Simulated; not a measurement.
# Ti (P6/mmm): a series of runs

The runs below take Ti through band structure, with PBEsol.

Everything below comes from runs of the program. Logs are shortened: lines on timing, memory, paths and dates and some standing lists are left out, and cuts for length are marked.

**1. The crystal as given**

Symmetry: P6/mmm, No. 191, hexagonal system. Conventional cell: a = 4.567 Å, b = 4.567 Å, c = 2.826 Å, α = 90.00°, β = 90.00°, γ = 120.00°. Ti (site symmetry -6m2) has 11 Ti at 2.64 to 2.99 Å as nearest neighbours. Ti (site symmetry 6/mmm) has 14 Ti at 2.83 to 2.99 Å as nearest neighbours.

This isn't the form of Ti at room conditions, which is hcp.

**2. Band structure, PBEsol**

input.yaml

```yaml
crystal:
  lattice:
    - [4.5673748306, 0.0, 0.0]
    - [-2.2836874153, 3.9554626319, 0.0]
    - [0.0, 0.0, 2.82624427]
  atoms:
    - { symbol: Ti, position: [0.6666666667, 0.3333333333, 0.5] }
    - { symbol: Ti, position: [0.3333333333, 0.6666666667, 0.5] }
    - { symbol: Ti, position: [0.0, 0.0, 0.0] }
hamiltonian:
  xc: pbesol
  pseudopotentials: { kind: paw }
kpoints:
  mp_grid: { grid: [7, 7, 9] }
  band_path:
    path:
      - [[0.0, 0.0, 0.0], [0.5, 0.0, 0.0], [0.3333333333, 0.3333333333, 0.0], [0.0, 0.0, 0.0], [0.0, 0.0, 0.5], [0.5, 0.0, 0.5], [0.3333333333, 0.3333333333, 0.5], [0.0, 0.0, 0.5]]
      - [[0.5, 0.0, 0.5], [0.5, 0.0, 0.0]]
      - [[0.3333333333, 0.3333333333, 0.0], [0.3333333333, 0.3333333333, 0.5]]
    npoints: 14
scf:
  occupations: { method: fermi_dirac, width: 0.05 }
  n_extra_bands: 7
output:
  forces: true
  stress: true
  eigenvalues: true
  fatbands: true
  write_density: true
  write_potential: true
  elf: true
  volumetric_format: npy
```

Potentials or basis: built-in PAW.

Command:

```console
dft run input.yaml --threads 2 --pin off --max-ram 5632MiB --backend cpu --events-out ev --progress --plain --runs-dir out
```

Output:

```text
Warning: RAYON_NUM_THREADS=2 ignored (pool sized by the plan → 2); use --threads N
scf.n_extra_bands = 7 over 18 filled bands (N_el = 36.0): the run solves 25 bands
Engine: dft, x86_64-unknown-linux-gnu
Pseudopotentials: kind: paw
Pseudopotential: Ti, paw, valence charge 12, recommended cutoff 420 eV (normal), Ti.paw
Functional definition: PBEsol
  exchange = pbesol_x
  correlation = pbesol_c
Crystal: 3 atoms, lattice volume = 51.059 Å³
Basis set: ecut = 420 eV, 975 PW (Γ), exchange–correlation on 64×64×40 points (8 copies of the dense FFT grid, shifted against one another)
Bands: 25, of which v1, the nominal top of the filled ones, is band 18 counted from 1 (17 counted from 0)
Symmetry: 24 space group operations
Space group: P6/mmm (ITA 191), of the structure as read, at distance tolerance 3.7e-5 Å
k-points: 40 of 441
Non-local potential: Ti, projectors of the file, l = 0: 3, l = 1: 2, l = 2: 3, l = 3: 1
PAW form: soft (Blöchl's): semilocal exchange-correlation on the pseudo side does not see the compensation charge
PAW frozen core: Ti, regenerated for the run's functional, and the local potential with it (the file was generated under x = pbe(κ = 0.804, μ = 0.2195149727645171), c = pbe(β = 0.06672455060314922))
PAW one-centre angular grid: Ti, 590 points (default); XC on 64 Gauss nodes
Initial density: superposition of atomic densities (neutral atoms: chi_scale 0, normalization atom), corrected by the library's trained network
Initial wavefunctions: pseudopotential atomic-orbital guess
Functional: x = pbesol(κ = 0.804, μ = 0.12345679012345678), c = pbesol(β = 0.046)
SCF iter   1: F=—  HF=-7421.747224 eV  |F-HF|=—  |Δ(HF+E_count)|=         —  Δρ=1.30e-2  dr2=1.00e-1  ethr=1.77e-3  ⟨swp⟩=4.1  Hψ=3504  notcnv=0
preconditioner: auto → none  [metal: Δε(μ)=0.032 eV  Ē_g=3.167 eV  σ=0.050 eV  W_gap=0.15  n_scr=8 (ndim 8)  ℏωp=18.0 eV  f_vac=0.000  D(μ)=2.31/eV (n_scr^D=26)  sad-step TF]
SCF iter   2: F=—  HF=-7421.731566 eV  |F-HF|=—  |Δ(HF+E_count)|=   1.57e-2  Δρ=7.67e-3  dr2=4.52e-2  ethr=2.79e-4  ⟨swp⟩=2.0  Hψ=1558  notcnv=0
SCF iter   3: F=—  HF=-7421.725080 eV  |F-HF|=—  |Δ(HF+E_count)|=   6.49e-3  Δρ=1.05e-3  dr2=7.41e-4  ethr=1.26e-4  ⟨swp⟩=2.1  Hψ=1405  notcnv=0
SCF iter   4: F=—  HF=-7421.725040 eV  |F-HF|=—  |Δ(HF+E_count)|=   3.98e-5  Δρ=2.26e-4  dr2=1.94e-5  ethr=2.06e-6  ⟨swp⟩=2.0  Hψ=1333  notcnv=0
SCF iter   5: F=—  HF=-7421.724982 eV  |F-HF|=—  |Δ(HF+E_count)|=   5.83e-5  Δρ=4.34e-5  dr2=1.23e-6  ethr=5.39e-8  ⟨swp⟩=2.0  Hψ=1653  notcnv=0
SCF iter   6: F=-7421.724982 eV  HF=-7421.724982 eV  |F-HF|=6.59e-8  |Δ(HF+E_count)|=   7.05e-8  Δρ=1.09e-5  dr2=8.76e-8  ethr=2.78e-10  ⟨swp⟩=8.1  Hψ=5863  notcnv=0
SCF 1 converged in 6 iterations: F = -7421.724982 eV  dr2 = 8.76e-8
NSCF: frozen V_eff on 129 k-points
SCF converged after 6 iterations
Free energy (F): -7421.724982 eV
Harris-Foulkes:  -7421.724982 eV  (|F-HF|=6.59e-8)
Internal energy: -7421.702858 eV  (E = F + TS)
E sigma→0 (E₀):  -7421.713920 eV
Entropy (-TS):   -0.022124 eV (-7.375 meV/atom)
Fermi energy:    13.450438 eV
--- Per-component energies (eV) ---
  E_band       = -462.589013
  E_kinetic    = 817.589608
  E_local      = -2416.119346  (includes V_loc(G=0)·N_el)
  E_nonlocal   = 28.374468
  E_hartree    = 992.062335
  E_xc         = -290.254933
  E_vxc        = -364.722511  (∫ρ·V_xc dr)
  E_paw        = -3067.661440  (= ΣΔE_a)
  E_vpaw       = -511.832781  (= ΣTr[D̂ρ^β])
  E_aug_tail   = 0.000343  (compensation charges beyond the density's cutoff)
  E_ewald      = -3486.112046
  E_core_change = 0.418153  (= ΣΔE_core)
  E_smearing   = -0.022124  (= −TS)
  E_closure    = 0.000000  (closes the sum)
  Σ components = -7421.724982   (vs F -7421.724982, Δ=0.00e0)
--- Forces (eV/Å), atoms counted from 1 ---
  atom   1  Ti    -0.00000000    -0.00000000     0.00000000
  atom   2  Ti     0.00000000     0.00000000     0.00000000
  atom   3  Ti     0.00000000    -0.00000000     0.00000000
  max |Σ_I F_I| component: 3.70e-17 eV/Å
--- Stress (GPa, compression-positive) ---
       -3.754984       0.000000       0.000000
        0.000000      -3.754984       0.000000
        0.000000       0.000000      -3.675706
  P = ⅓ Tr σ = -3.7286 GPa (-37.286 kbar)
--- Band table (eV; the first three rows and the last of 40) ---
  k-point 0: bands = ["-43.1413", "-42.8817", "-42.7109", "-19.5749", "-19.5749", "-19.4748", "-19.4748", "-19.1788", "-18.9773", "-18.8941", "-18.8599", "-18.8599", "7.3544", "11.4903", "12.7447", "12.7447", "12.8443", "12.8443", "13.4296", "14.1401", "14.7589", "14.7589", "15.2911", "15.2911", "15.3823"]
  k-point 1: bands = ["-43.1330", "-42.8765", "-42.7045", "-19.5630", "-19.5630", "-19.4674", "-19.4674", "-19.2298", "-19.0393", "-18.9458", "-18.8609", "-18.8609", "7.6342", "11.7053", "12.5621", "12.5621", "12.7121", "12.7121", "13.7990", "14.3800", "14.6781", "14.6781", "15.2425", "15.2425", "15.5735"]
  k-point 2: bands = ["-43.1118", "-42.8635", "-42.6883", "-19.5323", "-19.5323", "-19.4484", "-19.4484", "-19.3562", "-19.1955", "-19.0750", "-18.8639", "-18.8639", "8.4210", "12.1223", "12.1223", "12.1823", "12.3956", "12.3956", "14.6311", "14.6311", "14.8335", "15.0541", "15.0541", "15.0815", "15.9127"]
  k-point 39: bands = ["-43.0706", "-42.7661", "-42.7324", "-19.7132", "-19.5959", "-19.5466", "-19.3524", "-19.3154", "-19.2938", "-19.2005", "-19.0772", "-18.8002", "10.8440", "11.6542", "12.0755", "12.4165", "12.4256", "12.5977", "13.6938", "14.0937", "14.3399", "14.6885", "15.7346", "15.8111", "16.7782"]
```

It took 2.2 s on 2 threads of Intel Xeon 6975P-C (Granite Rapids), shared host; peak memory 0.39 GiB.

What came out:

- Free energy: -7421.7250 eV
- Pressure: -3.7 GPa
- Band gap on the k mesh: none (metal or under the smearing width)

Stress tensor (GPa, compression positive):
```
-3.75  0.00  0.00
 0.00 -3.75  0.00
 0.00  0.00 -3.68
```

Levels at the corners of the path, in eV from the Fermi level:
```
point  band 16  band 17  band 18  band 19  band 20  band 21
    Γ    -0.71    -0.61    -0.61    -0.02     0.69     1.31
    M    -0.41    -0.39    -0.35     0.06     0.54     1.05
    K    -0.29    -0.29    -0.09     0.10     0.40     0.40
    Γ    -0.71    -0.61    -0.61    -0.02     0.69     1.31
    A    -1.73    -1.62    -1.62     1.07     1.07     1.26
    L    -1.17    -0.68    -0.63     0.36     0.82     0.95
    H    -1.11    -1.11    -0.95     0.67     0.67     0.79
    A    -1.73    -1.62    -1.62     1.07     1.07     1.26
    L    -1.17    -0.68    -0.63     0.36     0.82     0.95
    M    -0.41    -0.39    -0.35     0.06     0.54     1.05
    K    -0.29    -0.29    -0.09     0.10     0.40     0.40
    H    -1.11    -1.11    -0.95     0.67     0.67     0.79
```

Caveat: the PAW data sets come from PBE, with cores solved anew for the run's functional, which leaves a small shift of forces and pressure.

**3. Band structure, PBEsol**

input.yaml: that of step 2 with these lines changed.

```diff
@@ -11,3 +11,3 @@
   xc: pbesol
-  pseudopotentials: { kind: paw }
+  pseudopotentials: { kind: paw, source: jth, xc_functional: pbe }
 kpoints:
@@ -27,3 +27,3 @@
   eigenvalues: true
-  fatbands: true
+  fatbands: false
   write_density: true
```

Potentials or basis: JTH PAW.

Command:

```console
dft run input.yaml --threads 2 --pin off --max-ram 5632MiB --backend cpu --events-out ev --progress --plain --runs-dir out
```

Wall time 6.6 s (2 threads of Intel Xeon 6975P-C (Granite Rapids), shared host); peak memory 0.77 GiB.

It converged, with:

- Free energy: -7420.9585 eV
- Pressure: -3.5 GPa
- Band gap on the k mesh: none (metal or under the smearing width)

Stress tensor (GPa, compression positive):
```
-3.52  0.00  0.00
 0.00 -3.52  0.00
 0.00  0.00 -3.40
```

Levels at the corners of the path, in eV from the Fermi level:
| point | band 15 | band 16 | band 17 | band 18 | band 19 | band 20 | band 21 | band 22 |
| --- | --- | --- | --- | --- | --- | --- | --- | --- |
| Γ | -0.70 | -0.70 | -0.60 | -0.60 | -0.02 | 0.69 | 1.31 | 1.31 |
| M | -2.64 | -0.41 | -0.40 | -0.35 | 0.06 | 0.54 | 1.05 | 1.14 |
| K | -3.14 | -0.29 | -0.29 | -0.09 | 0.10 | 0.40 | 0.40 | 1.56 |
| Γ | -0.70 | -0.70 | -0.60 | -0.60 | -0.02 | 0.69 | 1.31 | 1.31 |
| A | -2.11 | -1.72 | -1.63 | -1.63 | 1.07 | 1.07 | 1.26 | 1.26 |
| L | -1.71 | -1.17 | -0.67 | -0.63 | 0.36 | 0.82 | 0.95 | 1.06 |
| H | -1.43 | -1.11 | -1.11 | -0.95 | 0.66 | 0.66 | 0.79 | 0.79 |
| A | -2.11 | -1.72 | -1.63 | -1.63 | 1.07 | 1.07 | 1.26 | 1.26 |
| L | -1.71 | -1.17 | -0.67 | -0.63 | 0.36 | 0.82 | 0.95 | 1.06 |
| M | -2.64 | -0.41 | -0.40 | -0.35 | 0.06 | 0.54 | 1.05 | 1.14 |
| K | -3.14 | -0.29 | -0.29 | -0.09 | 0.10 | 0.40 | 0.40 | 1.56 |
| H | -1.43 | -1.11 | -1.11 | -0.95 | 0.66 | 0.66 | 0.79 | 0.79 |

(Part 1 of 2 ends here.)
